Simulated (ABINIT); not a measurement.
## AlAs: band structure with AM05

Crystal: AlAs.

```xyz
2
Lattice="0.0000 2.8304 2.8304 2.8304 0.0000 2.8304 2.8304 2.8304 0.0000" Properties=species:S:1:pos:R:3 pbc="T T T"
As    4.2456    4.2456    4.2456
Al    0.0000    0.0000    0.0000
```

```json
{"Program": "ABINIT 10.8.3 (patched build)", "Task": "band structure", "Functional": "AM05", "Potentials or basis": "JTH PAW PBE v2.0", "Cutoff": "544 eV", "k mesh": "8 × 8 × 8", "Occupations": "fermi-dirac, width 0.05 eV", "Spin": "no spin polarisation", "Fine-grid cutoff": "1088.46 eV", "Exchange and correlation inside the PAW spheres": "full angular mesh (pawxcdev 0, this build's default; the released program takes 1)"}
```

The pressure is 0.9 GPa. The band gap on the k mesh is 1.39 eV, indirect (least direct gap 2.02 eV) and the band gap along the path is 1.39 eV, indirect (least direct gap 2.02 eV). The valence electrons inside the program's atomic spheres are As 12.77; Al 0.74.

Levels at the corners of the path, in eV from the valence-band top:
```tsv
point	band 5	band 6	band 7	band 8	band 9	band 10	band 11	band 12	band 13	band 14
Γ	-34.39	-11.88	0.00	0.00	0.00	2.02	4.26	4.26	4.26	8.87
X	-34.39	-9.91	-5.42	-2.18	-2.18	1.39	2.28	10.28	10.28	11.72
W	-34.39	-9.88	-5.08	-3.19	-2.84	4.29	5.63	5.66	6.05	10.56
K	-34.39	-9.94	-5.16	-3.43	-1.81	2.20	4.95	8.13	8.28	8.74
Γ	-34.39	-11.88	0.00	0.00	0.00	2.02	4.26	4.26	4.26	8.87
L	-34.39	-10.46	-5.58	-0.83	-0.83	2.12	4.65	4.65	7.70	11.16
U	-34.39	-9.94	-5.16	-3.43	-1.81	2.20	4.95	8.13	8.28	8.74
W	-34.39	-9.88	-5.08	-3.19	-2.84	4.29	5.63	5.66	6.05	10.56
L	-34.39	-10.46	-5.58	-0.83	-0.83	2.12	4.65	4.65	7.70	11.16
K	-34.39	-9.94	-5.16	-3.43	-1.81	2.20	4.95	8.13	8.28	8.74
```

Wall time 61 s on 1 thread of Arm Neoverse V1 (shared host), peak memory 0.13 GiB.

Caveat: the PAW data sets were made with another functional, which shifts forces and pressure a little. Expect the measured gap to be larger: semilocal functionals such as AM05 lack the derivative discontinuity.
